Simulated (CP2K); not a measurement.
## NbB2 under changes of volume

One of the cells (9.089 Å³/atom); the others are scaled copies at fixed shape and fractional positions:

```
Nb B
1.0
     3.08600    0.00000    0.00000
    -1.54300    2.67255    0.00000
     0.00000    0.00000    3.30600
Nb B
1 2
Direct
  0.00000 0.00000 0.00000
  0.66667 0.33333 0.50000
  0.33333 0.66667 0.50000
```

* Program: CP2K 2026.2
* Functional: PBEsol
* Potentials or basis: POTENTIAL_UZH Nb GTH-PBE-q13, B GTH-PBE-q3; TZVP-MOLOPT-PBE-GTH basis
* Density cutoff: 6123 eV
* k mesh: 10 × 10 × 8
* Occupations: fermi-dirac, width 0.05 eV
* Spin: no spin polarisation

```tsv
volume (Å³/atom)	energy over the lowest point (meV/atom)	pressure (GPa)
8.543	47.74	25.3
8.725	23.66	17.3
8.907	8.20	10.1
9.089	?	?
9.271	0.00	-2.4
9.452	5.88	-7.8
9.634	17.59	-12.7
```

Task: What does the run at 9.089 Å³/atom give?

Result: Energy over the lowest point 0.56 meV/atom; pressure 3.5 GPa.

Worked out: A Birch-Murnaghan fit of order 3 (a polynomial in V^(-2/3)) to the other rows has its minimum at 9.19 Å³/atom with B0 = V·E''(V) = 298 GPa and B' = 3.9 at fixed shape and positions, which overstates the stiffness. It gives 0.56 meV/atom at 9.089 Å³/atom, against the run's 0.56, and -dE/dV = 3.5 GPa, against 3.5.

Energies are extrapolated to zero smearing.

Caveats: the potentials were made for another functional, which shifts forces and pressure; the basis of atomic orbitals isn't converged, which shifts pressures, moduli and gaps.

Cost: 7 timed runs behind this (PBEsol single point; inputs of 3 atoms) needed 79 s to 1.8 min of wall time each (median 97 s), on one thread of Intel Xeon 6975P-C (Granite Rapids). Launch command: `OMP_NUM_THREADS=1 cp2k.psmp -i nbb2_eos.inp -o nbb2_eos.out`. The hosts were shared with other jobs, which can slow a run.
